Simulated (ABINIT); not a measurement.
# MgTe in ABINIT: convergence with cutoff

MgTe:

```xyz
2
Lattice="0.0000 2.9724 2.9724 2.9724 0.0000 2.9724 2.9724 2.9724 0.0000" Properties=species:S:1:pos:R:3 pbc="T T T"
Te    2.9724    2.9724    2.9724
Mg    0.0000    0.0000    0.0000
```

The cell comes from a database or a generator and needn't be the stable form of this composition.

* Program: ABINIT 10.8.3 (patched build)
* Task: single point
* Functional: LDA
* Potentials or basis: HGH LDA
* Cutoff: 190 eV
* k mesh: 8 × 8 × 8
* Occupations: gaussian, width 0.05 eV
* Spin: no spin polarisation

These are the settings of the first run; the series varies cutoff, with any setting tied to it.

Hardware: 1 thread of Arm Neoverse V1 (shared host).

```csv
cutoff,"energy less the tightest run, at zero smearing (meV/atom)",gap on the mesh (eV),SCF cycles,CPU time (s),peak memory (GiB)
7 Ha,473.44,0.350,7,1.5,0.06
9 Ha,145.43,0.373,7,2.5,0.06
11 Ha,60.84,0.396,7,2.8,0.06
12.5 Ha,37.01,0.399,7,3.7,0.06
15.5 Ha,15.27,0.399,7,5.1,0.06
18 Ha,6.89,0.397,8,6.5,0.06
20.5 Ha,2.80,0.397,8,9.3,0.06
24.5 Ha,0.52,0.396,8,10,0.06
29 Ha,0.00,0.396,8,14,0.07
```

Against the tightest run, the energy stays within 1 meV/atom from 24.5 Ha on; the gap on the mesh stays within 0.01 eV from 11 Ha on. The tightest run that finished is the yardstick and may itself not be fully converged.

Caveat, for the tightest run too: spin-orbit coupling is left out, which moves the levels of the heavy elements; HGH potentials are hard and often keep d shells in the core, so these values are rough.
